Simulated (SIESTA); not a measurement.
MgCl2, a slab with vacuum:

```
Cl Mg
1.0
     3.64100    0.00000    0.00000
    -1.82050    3.15320    0.00000
     0.00000    0.00000   23.65342
Cl Mg
4 2
Direct
  0.66667 0.33333 0.31708
  0.33333 0.66667 0.43234
  0.66667 0.33333 0.56766
  0.33333 0.66667 0.68292
  0.00000 0.00000 0.37471
  0.00000 0.00000 0.62529
```

Base run:

| Quantity | Value |
| --- | --- |
| Program | SIESTA 5.4.2 |
| Functional | PBE |
| Potentials or basis | PseudoDojo 0.4 standard (PBE files) |
| Basis | SZP (energy shift 0.003 Ry) |
| Grid cutoff | 800 Ry |
| Energy shift | 0.003 Ry |
| k mesh | 8 × 8 × 1 |
| Occupations | fermi-dirac, width 0.05 eV |
| Spin | no spin polarisation |

Its results: band gap on the k mesh 6.24 eV, indirect (least direct gap 6.29 eV); largest force 0.532 eV/Å.

The run is repeated on the same cell with these changes: basis from SZP (energy shift 0.003 Ry) to TZDP (energy shift 0.003 Ry; two zetas on semicore shells). What comes out?

Band gap on the k mesh 6.16 eV, indirect (least direct gap 6.21 eV); largest force 0.348 eV/Å.

Caveats: the basis of atomic orbitals isn't converged, which shifts pressures, moduli and gaps.

A k mesh can miss the band edges.

Run times: of two timed runs behind this (PBE single point; inputs of 6 atoms), the shorter needed 32 s of wall time and the longer 67 s, on one thread of Arm Neoverse V2. Launch command: `siesta MgCl2.fdf > MgCl2.out 2>&1`. The hosts were shared, so the times are rough.
